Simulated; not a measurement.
Na₂PdF₆: field gradients at two levels of theory

Cell: a Materials Project structure (computed, not necessarily an observed phase), ions relaxed with PBE at fixed cell.

Space group P321 (No. 150); a = 9.1836, c = 5.0919 Å, γ = 120.00°.

```csv
site,Wyckoff,site symmetry,x,y,z
Na1,3f,.2.,0.2968,0.0000,0.5000
Na4,3e,.2.,0.6309,0.0000,0.0000
Pd7,2d,3..,0.3333,0.6667,0.4934
Pd9,1a,32.,0.0000,0.0000,0.0000
F10,6g,1,0.4675,0.2478,0.2907
F16,6g,1,0.1085,0.2012,0.2104
F22,6g,1,0.1357,0.5468,0.2765
```

One atom of each set is listed.

First run. Level of theory: DFT, PBE, plane waves and PAW, scalar-relativistic, 420 eV cutoff, Γ-centred 3×3×5 k-points, Fermi–Dirac smearing 0.02 eV.

```json
{"site": "Na1", "V_zz (10²¹ V/m²)": "0.31", "η": "0.94"}
{"site": "Na4", "V_zz (10²¹ V/m²)": "-0.18", "η": "0.83"}
{"site": "Pd7", "V_zz (10²¹ V/m²)": "-0.41", "η": "0.00"}
{"site": "Pd9", "V_zz (10²¹ V/m²)": "-0.98", "η": "0.00"}
{"site": "F10", "V_zz (10²¹ V/m²)": "21.9", "η": "0.10"}
{"site": "F16", "V_zz (10²¹ V/m²)": "21.6", "η": "0.09"}
{"site": "F22", "V_zz (10²¹ V/m²)": "22.0", "η": "0.11"}
```

Second run. The same atoms and settings, except that the functional is r2SCAN and the cutoff is 500 eV.

(1) What does the second run give?

Answers

(1) 

```
site   V_zz     η  change of V_zz
 Na1  -0.32  1.00               –
 Na4  -0.20  0.83           -0.02
 Pd7  -0.37  0.00           +0.04
 Pd9  -0.76  0.00           +0.22
 F10   21.8  0.10           -0.07
 F16   21.5  0.08           -0.06
 F22   21.9  0.10           -0.07
```

The largest change of V_zz along a kept axis is on Pd9, from -0.98 to -0.76. In per cent, |V_zz| changes by -23 on Pd, 0 on F (all sites that start above 0.5). On Na1 the largest principal value lies along another axis in the second run, so the two V_zz can't be compared directly.

Without spin–orbit coupling (the program notes it for Pd) the gradients can shift by some per cent, and by up to a factor of two, as the program warns. With these PAW files V_zz is typically within 2 to 3 % of all-electron values, but misses above 10 % occur on Pd.
For the second run: The largest force is 0.3 eV/Å, so the atoms aren't at the calculated equilibrium and relaxing them would move these values.

Two timed runs behind this (inputs of 27 atoms) took 2 min of wall time each, on 2 threads of Arm Neoverse V1. Launch command: `dft run input.yaml --threads 2 --pin off --max-ram 5120MiB --backend cpu --events-out ev --progress --plain --runs-dir out`. The hosts were shared, so the times are rough. The program was a development build.
